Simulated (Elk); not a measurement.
# Eigenvalues along a path: AlAu, speed of light × 100

```
CELL_PARAMETERS angstrom
3.22394 0.00000 0.00000
0.00000 3.22394 0.00000
0.00000 0.00000 3.22394
ATOMIC_POSITIONS crystal
Al 0.00000 0.00000 0.00000
Au 0.50000 0.50000 0.50000
```

The cell is Materials Project entry mp-10871, used as a structure alone.

Computed with Elk 11.2.3 (with local patches); functional PBEsol, non-relativistic. Settings: a Γ-centred 10×10×10 k mesh, Fermi–Dirac smearing of 0.054 eV, R·Kmax = 7.5, lmax = 8, sphere radii Al 2.20, Au 2.80 bohr, no spin polarisation. Methods: all-electron APW+lo with Dirac cores.

This run: speed of light scaled by 100.

The speed of light is scaled for the sake of the experiment: × 100 is the non-relativistic limit, where spin–orbit splittings vanish.

Elk's basis wasn't converged run by run.

Path points, in fractions of the reciprocal vectors: Γ (0.000, 0.000, 0.000), X (0.000, 0.500, 0.000), M (0.500, 0.500, 0.000), R (0.500, 0.500, 0.500). The distance column jumps between branches of the path. Levels in eV from the Fermi level; bands 14 to 26, counted from the lowest band of the run. The gap is zero.

```
# k(1/Å) point b14 b15 b16 b17 b18 b19 b20 b21 b22 b23 b24 b25 b26
0.000 Γ -10.91 -8.00 -8.00 -6.26 -6.26 -6.26 2.55 2.55 2.55 6.54 6.54 8.69 15.90
0.195 - -10.76 -7.97 -7.93 -6.34 -6.34 -6.25 1.48 2.79 2.79 6.40 7.21 9.38 14.51
0.390 - -10.31 -7.90 -7.73 -6.55 -6.55 -6.22 -0.37 3.46 3.46 6.03 7.78 11.53 12.53
0.585 - -9.62 -7.81 -7.51 -6.79 -6.79 -6.19 -2.12 4.47 4.47 5.59 8.17 10.60 10.60
0.780 - -8.81 -7.73 -7.42 -6.97 -6.97 -6.17 -3.46 5.24 5.73 5.73 8.55 8.81 8.81
0.974 X -8.31 -7.70 -7.52 -7.04 -7.04 -6.16 -3.99 5.10 7.15 7.15 7.22 7.22 8.77
1.169 - -8.17 -7.93 -7.62 -7.02 -6.54 -6.23 -3.98 4.45 6.03 7.01 7.17 7.46 9.93
1.364 - -8.42 -7.89 -7.30 -6.98 -6.42 -5.79 -3.94 3.01 4.10 7.03 7.37 8.34 11.82
1.559 - -8.80 -7.68 -6.92 -6.63 -6.63 -4.96 -3.89 1.50 2.22 6.85 8.19 9.70 11.35
1.754 - -9.04 -7.55 -6.88 -6.80 -5.87 -4.16 -3.82 0.26 0.73 6.69 9.31 10.68 11.36
1.949 M -9.12 -7.50 -6.86 -6.86 -5.50 -3.76 -3.76 -0.29 0.11 6.63 10.42 10.42 10.97
2.179 - -9.02 -7.57 -6.84 -6.82 -5.92 -4.77 -3.21 -0.10 1.31 6.68 9.15 10.73 11.21
2.408 - -8.86 -7.74 -6.77 -6.71 -6.60 -6.17 -2.13 0.06 3.79 6.33 8.19 10.29 11.61
2.638 - -9.28 -7.75 -7.20 -6.82 -6.64 -6.56 -0.86 0.40 5.11 5.99 8.39 11.06 11.68
2.868 - -10.09 -7.81 -7.64 -6.68 -6.48 -6.41 0.51 1.06 3.80 6.58 9.35 10.76 11.56
3.097 - -10.70 -7.95 -7.91 -6.38 -6.32 -6.30 1.84 1.98 2.88 6.64 7.44 9.51 13.82
3.327 Γ -10.91 -8.00 -8.00 -6.26 -6.26 -6.26 2.55 2.55 2.55 6.54 6.54 8.69 15.90
3.568 - -10.67 -7.92 -7.92 -6.36 -6.33 -6.33 2.12 2.12 2.27 7.17 7.17 9.55 14.19
3.809 - -10.02 -7.69 -7.69 -6.56 -6.56 -6.56 1.33 1.33 1.81 8.50 8.50 10.98 11.97
4.050 - -9.16 -7.39 -7.39 -6.86 -6.86 -6.51 0.70 0.70 1.43 8.36 8.63 8.63 11.45
4.291 - -8.64 -7.55 -7.55 -6.64 -6.64 -5.57 0.38 0.38 1.02 6.15 6.69 6.69 13.62
4.533 - -8.50 -7.96 -7.96 -6.11 -6.11 -3.68 0.36 0.36 0.36 4.77 4.79 4.79 10.26
4.774 - -8.41 -8.26 -8.26 -5.65 -5.65 -1.38 -0.28 0.60 0.60 3.28 3.28 3.83 7.16
5.015 R -8.37 -8.37 -8.37 -5.46 -5.46 -0.87 0.83 0.83 0.83 2.60 2.60 2.60 5.96
5.245 - -8.43 -8.29 -8.23 -5.71 -5.56 -0.99 -0.60 0.10 1.29 2.65 3.48 3.99 7.01
5.474 - -8.53 -8.07 -7.87 -6.26 -5.89 -2.37 -2.29 0.80 2.46 2.82 4.03 6.20 9.76
5.704 - -8.54 -7.75 -7.45 -6.84 -6.43 -3.87 -3.35 2.23 3.15 3.98 4.49 8.54 13.15
5.934 - -8.37 -7.61 -7.41 -7.31 -6.53 -5.21 -3.82 3.70 3.98 5.24 5.52 10.41 10.46
6.163 - -8.11 -7.98 -7.60 -7.14 -6.33 -6.27 -3.97 4.49 5.86 6.35 6.70 8.31 9.96
6.393 X -8.31 -7.70 -7.52 -7.04 -7.04 -6.16 -3.99 5.10 7.15 7.15 7.22 7.22 8.77
7.771 R -8.37 -8.37 -8.37 -5.46 -5.46 -0.87 0.83 0.83 0.83 2.60 2.60 2.60 5.96
8.015 - -8.50 -8.22 -8.22 -5.83 -5.47 -0.73 -0.36 -0.36 0.63 2.92 3.99 3.99 7.02
8.258 - -8.78 -7.78 -7.78 -6.59 -5.48 -1.92 -1.92 -0.49 0.35 3.94 6.19 6.19 9.55
8.502 - -9.03 -7.25 -7.20 -7.20 -5.50 -3.20 -3.20 -0.33 0.17 5.51 8.59 8.59 12.57
8.745 M -9.12 -7.50 -6.86 -6.86 -5.50 -3.76 -3.76 -0.29 0.11 6.63 10.42 10.42 10.97
```

Time and hardware: the Elk run behind this (2 atoms in its input) needed 42 s (wall time) on one thread of Arm Neoverse N1. Command: `OMP_NUM_THREADS=1 elk`. The host was shared, so the time is rough.
